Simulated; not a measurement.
ZrO2:

```
Zr O
1.0
    -2.00760    2.00760    5.34589
     2.00760   -2.00760    5.34589
     2.00760    2.00760   -5.34589
Zr O
2 4
Cartesian
  0.0000 2.0076 2.6729
  0.0000 0.0000 0.0000
  0.0000 2.0076 0.5174
  0.0000 2.0076 4.8285
  0.0000 0.0000 2.1555
  0.0000 0.0000 8.5362
```

Measurements of this composition are mostly on another form, of space group No. 14.

Base run:

- Program: an electronic-structure code
- Functional: LDA
- Potentials or basis: all-electron LAPW, scalar-relativistic
- Cutoff: 326 eV
- Density cutoff: 1305 eV
- Basis error allowed: 0.002 eV/atom
- k mesh: 9 × 9 × 9
- Occupations: fermi-dirac, width 0.05 eV
- Spin: no spin polarisation

Its results: band gap on the k mesh 3.83 eV, indirect (least direct gap 4.05 eV); pressure -6.3 GPa; largest force 0.157 eV/Å.

**Question.** The run is repeated on the same cell with these changes: functional from LDA to PBEsol. What comes out?

**Answer.** Band gap on the k mesh 3.87 eV, indirect (least direct gap 4.08 eV); pressure -2.4 GPa; largest force 0.078 eV/Å.

PBEsol binds less tightly than LDA, so the same cell stands under more pressure.

Not every run made on this cell is shown here.

Wall times with 6 atoms in the input: LDA band structure, 16 s; PBEsol band structure, 17 s. They ran on 4 threads of Intel Xeon 6975P-C (Granite Rapids). This isn't a like-for-like benchmark. The hosts were shared with other jobs. The program was a development build.
